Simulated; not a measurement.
Structure: an 8-atom cell of Mg₃ZnO₄ (Cmmm) from a materials database, at its r2SCAN minimum. Space group Cmmm (No. 65), orthorhombic; a = 5.965 Å, b = 8.440 Å, c = 2.987 Å in the conventional setting, 9.40 Å³ an atom. Around Mg lie 6 O at 2.09 Å; around Mg lie 6 O at 2.11 Å; around Zn lie 6 O at 2.13 Å; around O lie 5 Mg at 2.09–2.11 Å and 1 Zn at 2.13 Å; around O lie 4 Mg at 2.09–2.11 Å and 2 Zn at 2.13 Å.

4 runs of the program on this cell differ in the functional (and in the settings that go with it). Levels are in eV from each run's valence top; v1 is the last filled band, c1 the first empty one.

Run A, mean stress +6.2 GPa (compression positive):

| point | v2 | v1 | c1 | c2 |
| --- | --- | --- | --- | --- |
| Γ | -0.14 | -0.02 | 3.45 | 7.06 |
| Y | -0.86 | -0.14 | 6.16 | 7.58 |
| C₀ | -0.76 | -0.09 | 6.19 | 7.70 |
| Z | -1.01 | -0.01 | 7.65 | 8.49 |

Run B, mean stress 0.0 GPa (compression positive):

| point | v2 | v1 | c1 | c2 |
| --- | --- | --- | --- | --- |
| Γ | -0.17 | -0.05 | 6.02 | 9.67 |
| Y | -0.89 | -0.17 | 8.97 | 10.34 |
| C₀ | -0.80 | -0.10 | 9.00 | 10.45 |
| Z | -0.99 | -0.05 | 10.64 | 11.27 |

Run C, mean stress 0.0 GPa (compression positive):

| point | v2 | v1 | c1 | c2 |
| --- | --- | --- | --- | --- |
| Γ | -0.14 | -0.02 | 4.21 | 7.90 |
| Y | -0.89 | -0.14 | 6.90 | 8.47 |
| C₀ | -0.75 | -0.09 | 6.93 | 8.58 |
| Z | -1.06 | -0.01 | 8.47 | 9.36 |

Run D, mean stress -0.1 GPa (compression positive):

| point | v2 | v1 | c1 | c2 |
| --- | --- | --- | --- | --- |
| Γ | -0.16 | -0.05 | 5.29 | 8.92 |
| Y | -0.88 | -0.16 | 8.20 | 9.57 |
| C₀ | -0.79 | -0.10 | 8.23 | 9.68 |
| Z | -0.99 | -0.05 | 9.87 | 10.50 |

Question: Match the runs to PBE, r2SCAN, HSE06, PBE0.

Answer: A is PBE, B is PBE0, C is r2SCAN, D is HSE06. In order of the gap: PBE 3.45, r2SCAN 4.21, HSE06 5.29, PBE0 6.02 eV.

No spin polarisation and no zero-point or thermal motion.

The program warns that its thresholds are loose for a hybrid's stress.

The meshes of the hybrids are coarse, so their gaps aren't converged to the digits shown.

Wall times with 8 atoms in the input: PBE band structure, 8.7 s; r2SCAN single point, 14 s; PBE relaxation, 19 s; r2SCAN relaxation, 60 s; HSE06 single point, 3.3 min; PBE0 single point, 3.4 min. They ran on 4 threads of Intel Xeon at 2.5 GHz (Skylake/Cascade Lake). Launch command: `dft run input.yaml --threads 4 --pin off --max-ram 6451MiB --backend cpu --events-out ev --progress --plain --runs-dir out`. The times give a sense of scale, and aren't a controlled comparison. The hosts were shared, so the times are rough. The program was a development build.
